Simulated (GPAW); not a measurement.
# CrSe2 (P-3m1) in GPAW: convergence with smearing function

Aim: find how far smearing function must go before the results for CrSe2 settle, at PBEsol. This setting moves, with any that are tied to it; all else stays.

All numbers are computed with GPAW 26.7.0; they aren't measurements. Logs are shortened: lines on timing, memory, paths and dates and some standing lists are left out, and cuts for length are marked. The log counts tension as positive stress, the text compression.

## (1) The crystal as given

The structure is trigonal, space group P-3m1 (No. 164). Conventional cell: a = 3.528 Å, b = 3.528 Å, c = 5.773 Å, α = 90.00°, β = 90.00°, γ = 120.00°. Around Se (site symmetry 3m) lie 3 Cr at 2.49 Å. Around Cr (site symmetry -3m) lie 6 Se at 2.49 Å.

The cell comes from a database or a generator and needn't be the stable form of this composition.

## (2) With smearing function fermi-dirac

The input, run.py:

```python
from ase.dft.bandgap import bandgap
from ase.io import read, write
from ase.units import GPa
from gpaw import GPAW, PW, setup_paths

setup_paths.insert(0, '.')

atoms = read('POSCAR')
atoms.set_initial_magnetic_moments([0.0, 0.0, 3.0])

calc = GPAW(mode=PW(600),
            xc='PBEsol',
            kpts={'size': (5, 5, 3), 'gamma': True},
            occupations={'name': 'fermi-dirac', 'width': 0.1},
            nbands=20,
            convergence={'density': 1e-05, 'energy': 1e-05},
            maxiter=100,
            txt='gpaw.txt')
atoms.calc = calc
energy = atoms.get_potential_energy()
forces = atoms.get_forces()
stress = atoms.get_stress()
calc.write('gs.gpw')
write('result.traj', atoms)
print(f'Energy: {energy:.6f} eV')
print('Forces (eV/A):')
print(forces.round(4))
print('Stress (GPa):', (stress / GPa).round(3))
print('Moments:', calc.get_magnetic_moments().round(3))
print('Fermi level:', round(calc.get_fermi_level(), 4), 'eV')
print(f'Gap: {bandgap(calc)[0]:.4f} eV, direct: {bandgap(calc, direct=True)[0]:.4f} eV')
```

The input, POSCAR:

```
CrSe2
1.0
    3.5280658036      0.0000000000      0.0000000000
   -1.7640329018      3.0553946121      0.0000000000
    0.0000000000      0.0000000000      5.7730268628
Se Cr
2 1
Direct
    0.3333333333      0.6666666667      0.2471489900
    0.6666666667      0.3333333333      0.7528510100
    0.0000000000      0.0000000000      0.0000000000
```

Potentials or basis: PAW data sets generated in the run's folder for this functional, pw.

Started as:

```bash
> gpaw-setup -f PBEsol Cr Se
> OMP_NUM_THREADS=1 python run.py
```

Run time: 27 s. Hardware: 1 thread of Arm Neoverse V1, shared host; peak memory 0.17 GiB.

The run converged. Its results:

```yaml
Free_energy: -19.0921 eV
Pressure: -3.4 GPa
Largest_force: 0.118 eV/Å
Band_gap_on_the_k_mesh: none (metal or under the smearing width)
Net_moment: 2.29 μB per cell
Site_moments: Se -0.13; Cr +2.46 μB
```

## (3) With smearing function gaussian

Changes to run.py since step 2:

```diff
@@ -13,3 +13,3 @@
             kpts={'size': (5, 5, 3), 'gamma': True},
-            occupations={'name': 'fermi-dirac', 'width': 0.1},
+            occupations={'name': 'methfessel-paxton', 'order': 0, 'width': 0.1},
             nbands=20,
```

POSCAR is that of step 2.

Potentials or basis: PAW data sets generated in the run's folder for this functional, pw.

Started as:

```bash
> gpaw-setup -f PBEsol Cr Se
> OMP_NUM_THREADS=1 python run.py
```

Wall time 27 s (1 thread of Arm Neoverse V1, shared host); peak memory 0.17 GiB.

The run converged. Its results:

```yaml
Free_energy: -19.0687 eV
Pressure: -3.4 GPa
Largest_force: 0.138 eV/Å
Band_gap_on_the_k_mesh: none (metal or under the smearing width)
Net_moment: 2.31 μB per cell
Site_moments: Se -0.13; Cr +2.48 μB
```

## (4) With smearing function marzari-vanderbilt

Changes to run.py since step 3:

```diff
@@ -13,3 +13,3 @@
             kpts={'size': (5, 5, 3), 'gamma': True},
-            occupations={'name': 'methfessel-paxton', 'order': 0, 'width': 0.1},
+            occupations={'name': 'marzari-vanderbilt', 'width': 0.1},
             nbands=20,
```

POSCAR is that of step 3.

Started as:

```bash
> gpaw-setup -f PBEsol Cr Se
> OMP_NUM_THREADS=1 python run.py
```

Wall time 27 s (1 thread of Arm Neoverse V1, shared host); peak memory 0.17 GiB.

Results (log left out):

* Free energy: -19.0648 eV
* Pressure: -3.4 GPa
* Largest force: 0.141 eV/Å
* Band gap on the k mesh: none (metal or under the smearing width)
* Net moment: 2.32 μB per cell
* Site moments: Se -0.13; Cr +2.48 μB

## (5) With smearing function methfessel-paxton

Changes to run.py since step 4:

```diff
@@ -13,3 +13,3 @@
             kpts={'size': (5, 5, 3), 'gamma': True},
-            occupations={'name': 'marzari-vanderbilt', 'width': 0.1},
+            occupations={'name': 'methfessel-paxton', 'width': 0.1},
             nbands=20,
```

POSCAR is that of step 4.

Started as:

```bash
> gpaw-setup -f PBEsol Cr Se
> OMP_NUM_THREADS=1 python run.py
```

Run time: 27 s. Hardware: 1 thread of Arm Neoverse V1, shared host; peak memory 0.17 GiB.

The run converged. Its results:

```
Free energy            : -19.0687 eV
Pressure               : -3.4 GPa
Largest force          : 0.138 eV/Å
Band gap on the k mesh : none (metal or under the smearing width)
Net moment             : 2.31 μB per cell
Site moments           : Se -0.13; Cr +2.48 μB
```

## (6) With smearing function tetrahedron-method

Changes to run.py since step 5:

```diff
@@ -13,3 +13,3 @@
             kpts={'size': (5, 5, 3), 'gamma': True},
-            occupations={'name': 'methfessel-paxton', 'width': 0.1},
+            occupations={'name': 'tetrahedron-method'},
             nbands=20,
```

POSCAR is that of step 5.

Potentials or basis: PAW data sets generated in the run's folder for this functional, pw.

Started as:

```bash
> gpaw-setup -f PBEsol Cr Se
> OMP_NUM_THREADS=1 python run.py
```

Run time: 27 s. Hardware: 1 thread of Arm Neoverse V1, shared host; peak memory 0.17 GiB.

It converged, with:

* Free energy: -18.9611 eV
* Pressure: -3.1 GPa
* Largest force: 0.079 eV/Å
* Band gap on the k mesh: none (metal or under the smearing width)
* Net moment: 2.17 μB per cell
* Site moments: Se -0.15; Cr +2.41 μB

## (7) With smearing function improved-tetrahedron-method

Changes to run.py since step 6:

```diff
@@ -13,3 +13,3 @@
             kpts={'size': (5, 5, 3), 'gamma': True},
-            occupations={'name': 'tetrahedron-method'},
+            occupations={'name': 'improved-tetrahedron-method'},
             nbands=20,
```

POSCAR is that of step 6.

Started as:

```bash
> gpaw-setup -f PBEsol Cr Se
> OMP_NUM_THREADS=1 python run.py
```

Wall time 28 s (1 thread of Arm Neoverse V1, shared host); peak memory 0.17 GiB.

Results (log left out):

```
Free energy            : -19.0567 eV
Pressure               : -3.4 GPa
Largest force          : 0.083 eV/Å
Band gap on the k mesh : none (metal or under the smearing width)
Net moment             : 2.15 μB per cell
Site moments           : Se -0.16; Cr +2.44 μB
```

## (8) With smearing function fixed

Changes to run.py since step 7:

```diff
@@ -13,3 +13,3 @@
             kpts={'size': (5, 5, 3), 'gamma': True},
-            occupations={'name': 'improved-tetrahedron-method'},
+            occupations={'width': 0.0},
             nbands=20,
```

POSCAR is that of step 7.

Potentials or basis: PAW data sets generated in the run's folder for this functional, pw.

Started as:

```bash
> gpaw-setup -f PBEsol Cr Se
> OMP_NUM_THREADS=1 python run.py
```

gpaw.txt:

```text
__  _  _
 | _ |_)|_||  |
 |__||  | ||/\| - 26.7.0

Input parameters:
  mode=PW(ecut=600.0),
  convergence={'density': 1e-05, 'energy': 1e-05},
  kpts=MonkhorstPack(size=(5, 5, 3), gamma=True),
  maxiter=100,
  nbands=20,
  occupations=Occupations(width=0.0),
  xc=XC(name='PBEsol')

Diagonalizing LCAO Hamiltonian
Converting LCAO to pw mode

            Se

         Se

       Cr

Atoms  # Å, Bohr magnetons
|   | symbol |         x |        y |        z |    initial magnetic moments |
|---|--------|-----------|----------|----------|-----------------------------|
| 0 |     Se | -0.000000 | 2.036930 | 1.426798 | ( 0.0000,  0.0000,  0.0000) |
| 1 |     Se |  1.764033 | 1.018465 | 4.346229 | ( 0.0000,  0.0000,  0.0000) |
| 2 |     Cr |  0.000000 | 0.000000 | 0.000000 | ( 0.0000,  0.0000,  3.0000) |

Unit cell  # Å
| periodic |         x |        y |        z |  lengths |     angles |
|----------|-----------|----------|----------|----------|------------|
|      yes |  3.528066 | 0.000000 | 0.000000 | 3.528066 |  90.000000 |
|      yes | -1.764033 | 3.055395 | 0.000000 | 3.528066 |  90.000000 |
|      yes |  0.000000 | 0.000000 | 5.773027 | 5.773027 | 120.000000 |

Number of symmetries: 12
Symmetry operations  # r_c * U_cc + t_c -> r_c
|    | kind |            matrix            |
|----|------|------------------------------|
|  0 |  σ   |  1, 1, 0,  0,-1, 0,  0, 0, 1 |
|  1 |  S6  |  1, 1, 0, -1, 0, 0,  0, 0,-1 |
|  2 |  E   |  1, 0, 0,  0, 1, 0,  0, 0, 1 |
|  3 |  C2  |  1, 0, 0, -1,-1, 0,  0, 0,-1 |
|  4 |  C2  |  0, 1, 0,  1, 0, 0,  0, 0,-1 |
|  5 |  C3  |  0, 1, 0, -1,-1, 0,  0, 0, 1 |
|  6 |  S6  |  0,-1, 0,  1, 1, 0,  0, 0,-1 |
|  7 |  σ   |  0,-1, 0, -1, 0, 0,  0, 0, 1 |
|  8 |  σ   | -1, 0, 0,  1, 1, 0,  0, 0, 1 |
|  9 |  i   | -1, 0, 0,  0,-1, 0,  0, 0,-1 |
| 10 |  C3  | -1,-1, 0,  1, 0, 0,  0, 0, 1 |
| 11 |  C2  | -1,-1, 0,  0, 1, 0,  0, 0,-1 |

BZ-sampling:
  Number of BZ points: 75
  Number of IBZ points: 12

  Monkhorst-Pack size: [5, 5, 3]
  Monkhorst-Pack shift: [0, 0, 0]

K-points  # in reciprocal-cell coordinates
|     |                                coordinates |     weight |
|-----|--------------------------------------------|------------|
|   0 | (  0.00000000,   0.00000000,   0.00000000) | 0.01333333 |
|   1 | (  0.00000000,   0.00000000,   0.33333333) | 0.02666667 |
|   2 | (  0.20000000,   0.00000000,  -0.33333333) | 0.08000000 |
|   3 | (  0.20000000,   0.00000000,   0.00000000) | 0.08000000 |
|   4 | (  0.20000000,   0.00000000,   0.33333333) | 0.08000000 |
|   5 | (  0.40000000,  -0.20000000,   0.00000000) | 0.08000000 |
|   6 | (  0.40000000,  -0.20000000,   0.33333333) | 0.16000000 |
|   7 | (  0.40000000,   0.00000000,  -0.33333333) | 0.08000000 |
|   8 | (  0.40000000,   0.00000000,   0.00000000) | 0.08000000 |
|   9 | (  0.40000000,   0.00000000,   0.33333333) | 0.08000000 |
| ... |                                            |            |
|  11 | (  0.40000000,   0.40000000,   0.33333333) | 0.16000000 |

Plane wave coefficients: 2093
Cutoff: 600.0 eV

Spin-components: 2 (collinear spins)
Bands:           20
Projectors:      16
Spin-degeneracy: 1
Datatype:        complex128

Parallelization:
  kpt:    1
  domain: 1
  band:   1

Density:
  Valence electrons: 18.0
  Components: 2
  Grid points: [20 20 35]
  Charge: 0.0  # |e|

Potential:
  Grid points: [20 20 35]

species:
  Se:
    name:    Selenium
    Z:       34.0
    valence: 6
    core:    28
    charge:  0.0  # [|e|]
    compensation charges:
      type: gauss
      rc: 0.27  # [Å]
      lmax: 2
    cutoffs:
      filter: 1.77  # [Å]
      core: 2.67  # [Å]
    projectors
    | kind |    occ | energy [eV] | rcut [Å] |
    |------|--------|-------------|----------|
    |   4s |  2.000 |     -17.281 |    0.847 |
    |   4p |  4.000 |      -6.511 |    1.005 |
    |    s |        |       9.930 |    0.847 |
    |    p |        |      20.700 |    1.005 |
    |    d |        |       0.000 |    0.847 |

    Using partial waves for Se as LCAO basis

  Cr:
    name:    Chromium
    Z:       24.0
    valence: 6
    core:    18
    charge:  0.0  # [|e|]
    compensation charges:
      type: gauss
      rc: 0.35  # [Å]
      lmax: 2
    cutoffs:
      filter: 2.14  # [Å]
      core: 3.04  # [Å]
    projectors
    | kind |    occ | energy [eV] | rcut [Å] |
    |------|--------|-------------|----------|
    |   4s |  1.000 |      -4.015 |    1.164 |
    |   4p |  0.000 |      -0.955 |    1.217 |
    |   3d |  5.000 |      -2.928 |    1.111 |
    |    s |        |      23.196 |    1.164 |
    |    p |        |      26.257 |    1.217 |
    |    d |        |      24.283 |    1.111 |

    Using partial waves for Cr as LCAO basis

Reference energy: -160669.787321  # eV

eigensolver:
  PPCG
  Converge bands: occupied
  niter=2

density mixing:
  MSR1-Mixer
  Pratt-step length: 0.05
  Maximum mixing coefficient: 0.75
  Old densities: 10
  SVD Regularization: 0.005
  Good broyden scale: 1.0
  Trust region scale: 1.0
  Backstep threshold: 4.0
  History deletion threshold: 6.0
  Fourier metric: weight=20.0, sigma=0.015

occupation numbers:
  # Zero width

poisson solver:
  ecut: 4800.0  # eV

xc functional:
  name: PBEsol with 2 nearest neighbor stencil

convergence criteria:
- Maximum integral of absolute [dens]ity change: 1e-05 electrons / valence electron
- Maximum [total energy] change in last 3 cyles: 1e-05 eV / valence electron
- Maximum integral of absolute [eigenst]ate change: 4e-08 eV^2 / valence electron
maximum number of iterations: 100

SCF iterations
|iter     | |      energy | eigst |  dens |  magmom |
|---------|-|-------------|-------|-------|---------|
|iter:   1| |  -19.977977 | -0.08 |       |  +2.9850|
|iter:   2| |  -19.084142 | -1.63 | -0.65 |  +2.9611|
|iter:   3| |  -18.899452 | -2.48 | -0.82 |  +2.8801|
|iter:   4| |  -18.962012 | -2.64 | -1.00 |  +2.7207|
|iter:   5| |  -19.032599 | -2.59 | -1.09 |  +2.4698|
|iter:   6| |  -19.058996 | -3.20 | -1.35 |  +2.3439|
|iter:   7| |  -19.062539 | -3.86 | -1.87 |  +2.3366|
|iter:   8| |  -19.063273 | -4.79 | -2.28 |  +2.3293|
|iter:   9| |  -19.063310 | -5.59 | -2.58 |  +2.3364|
|iter:  10| |  -19.063322c| -6.16 | -3.03 |  +2.3444|
|iter:  11| |  -19.063322c| -7.43c| -3.71 |  +2.3466|
|iter:  12| |  -19.063322c| -7.98c| -4.24 |  +2.3467|
|iter:  13| |  -19.063322c| -8.48c| -4.90 |  +2.3467|
|iter:  14| |  -19.063322c| -9.03c| -5.36c|  +2.3467|

Converged in 14 steps
Energy contributions relative to reference atoms: (reference = -160669.787321)

Energy contributions:
  Kinetic:           0.091900
  Coulomb:          -5.459629
  Zero:              0.140760
  External:          0.000000
  Xc:              -13.836352
  Entropy:           0.000000
  Spinorbit:         0.000000
  ----------------------------
  Free energy:     -19.063322
  Extrapolated:    -19.063322

dipole moment: (-4.306499, -7.459076, -14.093579)  # |e|*Ang

Total magnetic moment: (0.000000, 0.000000, 2.346674)

Local magnetic moments
|        x |        y |         z |
|----------|----------|-----------|
| 0.000000 | 0.000000 | -0.125465 |  # Se   0
| 0.000000 | 0.000000 | -0.125465 |  # Se   1
| 0.000000 | 0.000000 |  2.487812 |  # Cr   2

Fermi level: 5.960
Eigenvalues  # (at kpt = [0.000, 0.000, 0.000])
| band index |      eig [eV] | occ [0-1] |      eig [eV] | occ [0-1] |
|------------|---------------|-----------|---------------|-----------|
|          0 |        -8.102 |     1.000 |        -8.180 |     1.000 |
|          1 |        -6.368 |     1.000 |        -6.536 |     1.000 |
|          2 |         0.495 |     1.000 |         0.719 |     1.000 |
|          3 |         3.052 |     1.000 |         3.862 |     1.000 |
|          4 |         3.052 |     1.000 |         3.862 |     1.000 |
|          5 |         4.781 |     1.000 |         6.489 |     0.000 |
|          6 |         4.781 |     1.000 |         6.489 |     0.000 |
|          7 |         5.167 |     1.000 |         6.621 |     0.000 |
|          8 |         6.657 |     0.000 |         7.183 |     0.000 |
|          9 |         6.657 |     0.000 |         7.185 |     0.000 |
|         10 |         6.760 |     0.000 |         7.565 |     0.000 |
|         11 |         8.638 |     0.000 |         9.511 |     0.000 |
|         12 |         8.638 |     0.000 |         9.511 |     0.000 |
|         13 |        11.532 |     0.000 |        11.733 |     0.000 |
|        ... |               |           |               |           |
|         19 |        18.066 |     0.000 |        18.461 |     0.000 |

No gap
No difference between direct/indirect transitions

Forces  # eV/Ang
|        x |        y |        z |
|----------|----------|----------|
| -0.00000 | -0.00000 | -0.16579 |  # Se   0
| -0.00000 |  0.00000 |  0.16579 |  # Se   1
| -0.00000 |  0.00000 |  0.00000 |  # Cr   2

Stress tensor  # eV/Ang^3
|         x |         y |        z |
|-----------|-----------|----------|
|  0.022253 | -0.000000 | 0.000000 |
| -0.000000 |  0.022253 | 0.000000 |
|  0.000000 |  0.000000 | 0.018080 |

# Writing to gs.gpw (mode='')
```

It took 29 s on 1 thread of Arm Neoverse V1, shared host; peak memory 0.17 GiB.

Results:

```
Free energy            : -19.0633 eV
Pressure               : -3.3 GPa
Largest force          : 0.166 eV/Å
Band gap on the k mesh : none (metal or under the smearing width)
Net moment             : 2.35 μB per cell
Site moments           : Se -0.13; Cr +2.49 μB
```

## (9) Result

| smearing function | energy less the tightest run, at zero smearing (meV/atom) | pressure (GPa) | largest force (eV/Å) | largest site moment (μB) | SCF cycles | CPU time (s) | peak memory (GiB) |
| --- | --- | --- | --- | --- | --- | --- | --- |
| fermi-dirac | -0.40 | -3.36 | 0.118 | 2.46 | 13 | 27 | 0.17 |
| gaussian | -0.16 | -3.39 | 0.138 | 2.48 | 13 | 27 | 0.17 |
| marzari-vanderbilt | -0.49 | -3.38 | 0.141 | 2.48 | 13 | 27 | 0.17 |
| methfessel-paxton | -0.16 | -3.39 | 0.138 | 2.48 | 13 | 27 | 0.17 |
| tetrahedron-method | 34.09 | -3.13 | 0.079 | 2.41 | 13 | 27 | 0.17 |
| improved-tetrahedron-method | 2.22 | -3.44 | 0.083 | 2.44 | 13 | 28 | 0.17 |
| fixed | 0.00 | -3.34 | 0.166 | 2.49 | 14 | 29 | 0.17 |

Against the tightest run, the pressure stays within 0.1 GPa from improved-tetrahedron-method on. Not settled before the last step: the energy (to 1 meV/atom), the largest force (to 0.005 eV/Å), the largest site moment (to 0.02 μB). Narrower smearing needs a denser k mesh, so at a fixed mesh the narrowest width isn't the most accurate. The tightest run that finished is the yardstick and may itself not be fully converged.

Caveats: all runs use coarse meshes; this functional lacks dispersion, which binds the layers, so the pressure and a relaxed spacing across them are unreliable; a cell with one magnetic atom can't hold antiferromagnetic order, which such compounds often take.
